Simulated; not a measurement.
**Step by step: TlF, relaxation of cell and atoms**

Computed with DFT, PBEsol, all-electron LAPW, scalar-relativistic.

Command: `dft run input.yaml --threads 1 --pin off --max-ram 2048MiB --backend cpu --events-out ev --progress --plain --runs-dir out` The run took 120 s on 1 thread of Arm Neoverse V1 (shared host).

```yaml
crystal:
  lattice:
    - [0.0, 2.7475, 3.04]
    - [2.59, 0.0, 3.04]
    - [2.59, 2.7475, 0.0]
  atoms:
    - { symbol: Tl, position: [0.0, 0.0, 0.0] }
    - { symbol: F, position: [0.5, 0.5, 0.5] }
kpoints:
  mp_grid: { grid: [8, 8, 8] }
scf:
  occupations: { method: fermi_dirac, width: 0.02 }
hamiltonian:
  xc: pbesol
  pseudopotentials: { kind: all_electron, lapw: { basis_error: 0.001 } }
output:
  forces: true
  stress: true
relax:
  f_tol: 0.005
  max_steps: 80
  cell: {}
```

No spin–orbit coupling, which matters for the heavy atoms here.

The cell comes from COD entry 1010462, which wasn't checked; take it as a given geometry. It is an old determination, and later ones may differ.

Each frame lists the cell vectors (Å), then Cartesian positions (Å); symmetry keeps all forces zero. Free energies count from the first step, -553339.0163 eV.

The walk took 6 evaluations in all; steps that aren't listed are left out.

Step 1: E = 0.0 meV, P = 0.70 GPa

```
cell 0.0000 2.7475 3.0400 2.5900 0.0000 3.0400 2.5900 2.7475 0.0000
Tl    0.0000    0.0000    0.0000
F     2.5900    2.7475    3.0400
```

Step 2: E = -46.5 meV, P = -0.32 GPa

```
cell 0.0000 2.7584 2.9132 2.6812 0.0000 2.9132 2.6812 2.7584 0.0000
Tl    0.0000    0.0000    0.0000
F     2.6812    2.7584    2.9132
```

Step 3: E = -62.0 meV, P = 0.91 GPa

```
cell 0.0000 2.7458 2.7649 2.7193 0.0000 2.7649 2.7193 2.7458 0.0000
Tl    0.0000    0.0000    0.0000
F     2.7193    2.7458    2.7649
```

Step 4: E = -65.3 meV, P = 0.07 GPa

```
cell 0.0000 2.7629 2.7648 2.7572 0.0000 2.7648 2.7572 2.7629 0.0000
Tl    0.0000    0.0000    0.0000
F     2.7572    2.7629    2.7648
```

**Question.** How does the relaxation end?

**Answer.** It converges, with a = 3.909 Å, b = 3.908 Å, c = 3.907 Å, α = 60.02°, β = 60.00°, γ = 59.98° for the cell as listed; within 0.05 Å it has space group Fm-3m; smaller departures are within what the tolerances leave open. The last solve (on a basis chosen afresh for the final cell, so its energy is not quite comparable) gives E = -65.6 meV, P = 0.00 GPa:
```
cell 0.0000 2.7634 2.7643 2.7619 0.0000 2.7643 2.7619 2.7634 0.0000
Tl    0.0000    0.0000    0.0000
F     2.7619    2.7634    2.7643
```
